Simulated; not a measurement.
A run of the program:

File input:

```
crystal:
  lattice:
    - [0.0, 2.75, 2.75]
    - [2.75, 0.0, 2.75]
    - [2.75, 2.75, 0.0]
  atoms:
    - { symbol: Ba, position: [0.0, 0.0, 0.0] }
    - { symbol: O, position: [0.5, 0.5, 0.5] }
hamiltonian:
  xc:
    exchange: hjs_pbesol
    correlation: pbesol
    exx: { coeff: 0.25, omega: 0.207 }
  pseudopotentials: { kind: paw }
kpoints:
  mp_grid: { grid: [4, 4, 4] }
scf:
  occupations: { method: fermi_dirac, width: 0.05 }
output:
  forces: true
  stress: true
  eigenvalues: true
  write_density: true
  write_potential: true
  elf: true
  volumetric_format: npy
relax:
  f_tol: 0.01
  max_steps: 40
  cell: { stress_tol: 0.05 }
```

Hardware: 1 × NVIDIA H100 80GB HBM3 with 2 threads of AMD EPYC 7R13 Processor (Zen 3), on a shared host.

Task: Estimate the wall time of this run.

Result: It took 23 s on 1 × NVIDIA H100 80GB HBM3 with 2 threads of AMD EPYC 7R13 Processor (Zen 3) (shared host), peak memory 1.5 GiB. Counts: scf iterations 82, plane waves 821, k points 8, bands 12, ion steps 6.
